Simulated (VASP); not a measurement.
Set up this calculation in VASP 6.6.1, as an ASE script.

* Task: single point
* Functional: PBE
* Potentials or basis: VASP PAW PBE potentials, release 64 (Ru_pv, Sc_sv, C)
* Cutoff: 520 eV
* k mesh: 7 × 7 × 7
* Occupations: gaussian, width 0.1 eV
* Spin: no spin polarisation
* Further INCAR settings: ALGO = Normal; EDIFF = 1.00e-06

Crystal: ScRu3C.

```
CELL_PARAMETERS angstrom
4.06131 0.00000 0.00000
0.00000 4.06131 0.00000
0.00000 0.00000 4.06131
ATOMIC_POSITIONS crystal
Ru 0.50000 0.50000 0.00000
Ru 0.00000 0.50000 0.50000
Ru 0.50000 0.00000 0.50000
Sc 0.00000 0.00000 0.00000
C 0.50000 0.50000 0.50000
```

The cell comes from a database or a generator and needn't be the stable form of this composition.

The input as run:

run.py

```python
from ase.calculators.vasp import Vasp
from ase.dft.bandgap import bandgap
from ase.spacegroup import crystal

atoms = crystal(
    ['Ru', 'Sc', 'C'],
    basis=[[0.5, 0.5, 0.0], [0.0, 0.0, 0.0], [0.5, 0.5, 0.5]],
    spacegroup=221,
    setting=1,
    cellpar=[4.06130662, 4.06130662, 4.06130662, 90.0, 90.0, 90.0],
    primitive_cell=True,
)
calc = Vasp(
    directory='calc',
    xc='pbe',
    pp='PBE',
    setups='materialsproject',
    prec='Accurate',
    encut=520,
    ediff=1e-06,
    ismear=0,
    sigma=0.1,
    lreal=False,
    lasph=True,
    nelm=60,
    algo='Normal',
    isif=2,
    lwave=False,
    lcharg=True,
    lelf=True,
    lvhar=True,
    kpts=[7, 7, 7],
    gamma=True,
)
atoms.calc = calc

print('energy (eV):', atoms.get_potential_energy())
print('free energy (eV):', atoms.get_potential_energy(force_consistent=True))
print('forces (eV/A):')
print(atoms.get_forces())
print('stress (eV/A^3, Voigt):', atoms.get_stress())
print('Fermi level (eV):', calc.get_fermi_level())
gap, top, bottom = bandgap(calc)
print('band gap (eV):', gap, 'from (spin, k, band)', top, 'to', bottom)
```

Potentials or basis: VASP PAW PBE potentials, release 64 (Ru_pv, Sc_sv, C).

Command:

```console
$ python run.py
```

Results of the run:

* Pressure: 2.5 GPa
* Band gap on the k mesh: none (metal or under the smearing width)

Wall time 63 s on 1 thread of Intel(R) Xeon(R) Platinum 8488C (Sapphire Rapids), on a shared host, peak memory 0.19 GiB.
